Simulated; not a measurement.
# CaCd: response to biaxial strain in the a-b plane

An exercise on one series of results from a longer session: the logs are not shown, and one member is left open.

Program: an electronic-structure code. Level of theory: DFT r2SCAN, scalar-relativistic, plane waves, PAW. These are calculated values, not measurements.

## The starting structure

The structure is cubic, space group Pm-3m (No. 221). Conventional cell: a = 3.809 Å, b = 3.809 Å, c = 3.809 Å, α = 90.00°, β = 90.00°, γ = 90.00°. Ca (site symmetry m-3m) has 8 Cd at 3.30 Å as nearest neighbours. Around Cd (site symmetry m-3m) lie 8 Ca at 3.30 Å.

As a file:

```
Ca Cd
1.0
     3.80926    0.00000    0.00000
     0.00000    3.80926    0.00000
     0.00000    0.00000    3.80926
Ca Cd
1 1
Direct
  0.00000 0.00000 0.00000
  0.50000 0.50000 0.50000
```

The structure comes from the Materials Project (structure only).

Set-up of the first run:

(A quick probe on a coarse mesh, which set the mesh and smearing, is not shown.)

The input, input.yaml:

```yaml
crystal:
  lattice:
    - [3.80926031, 0.0, 0.0]
    - [0.0, 3.80926031, 0.0]
    - [0.0, 0.0, 3.80926031]
  atoms:
    - { symbol: Ca, position: [0.0, 0.0, 0.0] }
    - { symbol: Cd, position: [0.5, 0.5, 0.5] }
basis:
  ecutwfc: 500
kpoints:
  mp_grid: { grid: [12, 12, 12] }
hamiltonian:
  xc: r2scan
scf:
  occupations: { method: gaussian, width: 0.1 }
output:
  forces: true
  stress: true
  eigenvalues: true
relax:
  adjacent_minimum: "off"
  f_tol: 0.005
  max_steps: 80
  cell: { stress_tol: 0.05 }
```

Among the steps run: Full relaxation; The unstrained reference; The cell strained by -2.0 %; The cell strained by +2.0 %; The cell strained by -4.0 %; At +4.0 %; At -6.0 %; The cell strained by +6.0 %.

One table of the session follows, with a row left open; its other results are not shown here.

Lengths are those of the vectors of the cell that was run; stresses in GPa:

```
strain (%)  ΔE (meV/atom)  a (Å)  b (Å)  c (Å)
      -6.0           27.1  3.587  3.587  4.123
      -4.0              ?      ?      ?      ?
      -2.0            2.5  3.740  3.740  3.920
      +0.0            0.0  3.816  3.816  3.816
      +2.0            2.9  3.893  3.893  3.744
      +4.0           13.1  3.969  3.969  3.694
      +6.0           31.1  4.045  4.045  3.642
```

Estimate the missing values for strain (%) = -4.0.

Worked estimate for «ΔE (meV/atom)». A straight line through the neighbours (-6.0, 27.1) and (-2.0, 2.5) gives 27.1 + (2.5 − 27.1) × (-4.0 + 6.0) / (-2.0 + 6.0) = 14.8; a parabola fitted to 3 rows on both sides gives 11.5.

As computed: ΔE (meV/atom): 11.7; a (Å): 3.664; b (Å): 3.664; c (Å): 4.021. In «ΔE (meV/atom)» the line misses by +3.1 and the parabola by -0.2.

ΔE is over the unstrained cell. Stress in GPa, positive in compression, on the Cartesian axes of the input. 

Wall time of the runs with 2 atoms in the input: r2SCAN single point (2 runs), 3.7 to 13 s each; r2SCAN cell relaxation (7 runs), 36 s to 2.2 min each. They ran on one thread (processor not recorded). This isn't a like-for-like benchmark. The program was a development build.
